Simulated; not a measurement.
# CsHgBr$_{3}$: trigonal deformation path

Method: DFT PBEsol, scalar-relativistic, plane waves, PAW. Settings: plane waves to 420 eV, k-mesh 10×10×10 (Γ-centred), Gaussian smearing 0.15 eV. Spin–orbit coupling is left out, which can shift energies with elements as heavy as these. No spin polarisation. Energies are free energies at this smearing, counted from the undisturbed cell; pressure is positive in compression.

The undisturbed cell (as given, not relaxed at this level; it stands at -2.6 GPa, and it needn't be the usual structure):

```
Cs Hg Br
1.0
     5.77000    0.00000    0.00000
     0.00000    5.77000    0.00000
     0.00000    0.00000    5.77000
Cs Hg Br
1 1 3
Direct
  0.00000 0.00000 0.00000
  0.50000 0.50000 0.50000
  0.00000 0.50000 0.50000
  0.50000 0.00000 0.50000
  0.50000 0.50000 0.00000
```

At fixed volume and fractional coordinates, lengths along (0.577, 0.577, 0.577) are scaled against those across it; ρ is that ratio over its starting value. The cell is metallic on the mesh throughout.

```
    ρ  ΔE (meV/atom)
0.500          454.2
0.600          255.0
0.710          118.4
0.850           27.2
1.000            0.0
1.200           36.4
1.410          136.5
1.700          340.9
2.000          541.0
```

Q: Predict the pressure (GPa) at each point.

A:
| ρ | pressure (GPa) |
| --- | --- |
| 0.500 | -1.2 |
| 0.600 | -1.9 |
| 0.710 | -2.3 |
| 0.850 | -2.5 |
| 1.000 | -2.6 |
| 1.200 | -2.4 |
| 1.410 | -1.8 |
| 1.700 | -0.3 |
| 2.000 | 1.9 |

Symmetry holds off the tilts and polar distortions that many cubic perovskites undergo.

Timing: 8 of the runs behind this (PBEsol single point; inputs of 5 atoms) took 35 to 55 s of wall time each (median 42 s), on one thread of Arm Neoverse V1. Launch command: `dft run input.yaml --threads 1 --pin off --max-ram 2560MiB --backend cpu --events-out ev --progress --plain --runs-dir out`. The hosts were shared, and the program was a development build.
